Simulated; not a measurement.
**Equation of state of YbSb**

```cif
data_structure
_symmetry_space_group_name_H-M 'P 1'
_symmetry_Int_Tables_number 1
_cell_length_a 4.1875
_cell_length_b 4.1875
_cell_length_c 4.1875
_cell_angle_alpha 60.000
_cell_angle_beta 60.000
_cell_angle_gamma 60.000
_cell_volume 51.92
loop_
_atom_site_label
_atom_site_type_symbol
_atom_site_fract_x
_atom_site_fract_y
_atom_site_fract_z
_atom_site_occupancy
Yb1 Yb 0.00000 0.00000 0.00000 1
Sb1 Sb 0.50000 0.50000 0.50000 1
```

The runs use the primitive cell with vectors (0.000, 2.961, 2.961), (2.961, 0.000, 2.961), (2.961, 2.961, 0.000) Å, to which the k mesh refers.

The geometry is COD entry 9008773, unchecked; take it as a test cell.

Where the f shell is localised, expect the real compound to differ from this run without U.

No spin–orbit coupling, which matters for the heavy atoms here.

Levels of theory: DFT, PBE, all-electron LAPW, scalar-relativistic; DFT, PBE, PAW with the program's default frozen-core files, scalar-relativistic.

For LAPW: a Γ-centred 10×10×10 k mesh, Fermi–Dirac smearing of 0.08 eV, basis error target 1 meV/atom, no spin polarisation. PAW takes a cutoff of 420 eV at this cell. The runs share mesh, smearing and spin set-up. Plane-wave (PAW) pressures include the program's estimate of the Pulay term.

The cell above is scaled evenly, with fractional coordinates and shape held.

```
V/V(cell)  V (Å³/atom)  P, LAPW (GPa)  P, PAW (GPa)  free energy over the lowest listed, PAW (meV/atom)
   0.9405       24.416              ?             ?                                                   ?
   0.9700       25.182          12.00         11.99                                               122.5
   1.0000       25.961           9.44          9.43                                                70.5
   1.0300       26.739           7.21          7.21                                                30.2
   1.0600       27.518           5.27          5.26                                                 0.0
```

Task: Fill in the row V/V(cell) = 0.9405.

Result: P, LAPW (GPa) = 14.88, P, PAW (GPa) = 14.88, free energy over the lowest listed, PAW (meV/atom) = 186.5.

Timing: 10 timed runs behind this (inputs of 2 atoms) took 5.5 to 47 s of wall time each (median 22 s), on one thread (processor not recorded). The program was a development build.
